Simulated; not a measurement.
Relativity in SrHg

```
Sr Hg
1.0
     3.95500    0.00000    0.00000
     0.00000    3.95500    0.00000
     0.00000    0.00000    3.95500
Sr Hg
1 1
Cartesian
  1.9775 1.9775 1.9775
  0.0000 0.0000 0.0000
```

Atoms are numbered in the order listed.

The cell is COD entry 1523313, as deposited and not checked against the literature; nothing was relaxed.

One fixed cell is solved with PBE by frozen-core PAW under different relativistic treatments. Pressure is positive in compression.

Settings: a Γ-centred 8×8×8 k mesh, Fermi–Dirac smearing of 0.08 eV, cutoff 420 eV, no spin polarisation.

```csv
setting,P (GPa),"lowest level at Γ above −25 eV, from the valence-band top or, without a gap, the Fermi level (eV)"
scalar-relativistic,1.31,?
with spin–orbit coupling,0.93,?
```

Question: Fill in "lowest level at Γ above −25 eV, from the valence-band top or, without a gap, the Fermi level (eV)" for the row "with spin–orbit coupling".

Answer: -18.55.

Question: Give the missing entry: row "scalar-relativistic", column "lowest level at Γ above −25 eV, from the valence-band top or, without a gap, the Fermi level (eV)".

Answer: -17.74.

Cost: of two timed runs behind this (inputs of 2 atoms), the shorter took 10 s of wall time and the longer 21 s, on one thread (processor not recorded). Launch command of the longer: `dft run input.yaml --threads 1 --pin off --max-ram 2048MiB --backend cpu --events-out ev --progress --plain --runs-dir out`. The program was a development build.
